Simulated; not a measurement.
## Li2O: one atom moved over a plane

Level of theory: DFT PBE, scalar-relativistic, plane waves, PAW. Settings: plane waves to 420 eV, k-mesh 8×8×8 (Γ-centred), Gaussian smearing 0.05 eV. No spin polarisation. Energies are free energies at this smearing, counted from the undisturbed cell; pressure is positive in compression.

Zero of the scan (as given, not relaxed at this level; it stands at 0.4 GPa):

```
Li O
1.0
     0.00000    2.30950    2.30950
     2.30950    0.00000    2.30950
     2.30950    2.30950    0.00000
Li O
2 1
Direct
  0.25000 0.25000 0.25000
  0.75000 0.75000 0.75000
  0.00000 0.00000 0.00000
```

Atom 3 (O) is moved by p along (0.707, 0.707, 0.000) and q along (0.000, 0.000, 1.000) (Å), all else fixed. Points are written (p, q).

Energy above the undisturbed cell in eV/cell (a dash: not computed):

| p \ q | -0.600 | -0.300 | 0.000 | 0.300 | 0.600 |
| --- | --- | --- | --- | --- | --- |
| -0.600 | 4.94 | 2.20 | 1.24 | 2.20 | 4.94 |
| -0.300 | 1.50 | 0.59 | 0.25 | 0.59 | 1.50 |
| 0.000 | 0.80 | 0.22 | 0.00 | 0.22 | 0.80 |
| 0.300 | 1.50 | 0.59 | 0.25 | 0.59 | 1.50 |
| 0.600 | 4.94 | 2.20 | 1.24 | 2.20 | 4.94 |

Pressure in GPa:

```
 p \ q  -0.600  -0.300  0.000  0.300  0.600
-0.600    59.4    32.7   21.5   32.7   59.4
-0.300    25.6    10.9    5.2   10.9   25.6
 0.000    16.3     4.8    0.4    4.8   16.3
 0.300    25.6    10.9    5.2   10.9   25.6
 0.600    59.4    32.7   21.5   32.7   59.4
```

Gap on the k-mesh in eV:

```csv
p \ q,-0.600,-0.300,0.000,0.300,0.600
-0.600,4.30,4.83,4.59,4.83,4.30
-0.300,4.57,5.07,4.83,5.07,4.57
0.000,4.30,4.77,4.99,4.77,4.30
0.300,4.57,5.07,4.83,5.07,4.57
0.600,4.30,4.83,4.59,4.83,4.30
```

Time and hardware: 9 of the runs behind this (PBE single point; inputs of 3 atoms) took 0.75 to 6.6 s of wall time each (median 3.8 s), on one thread of Arm Neoverse V1. Launch command: `dft run input.yaml --threads 1 --pin off --max-ram 2560MiB --backend cpu --events-out ev --progress --plain --runs-dir out`. The hosts were shared, so the times are rough. The program was a development build.
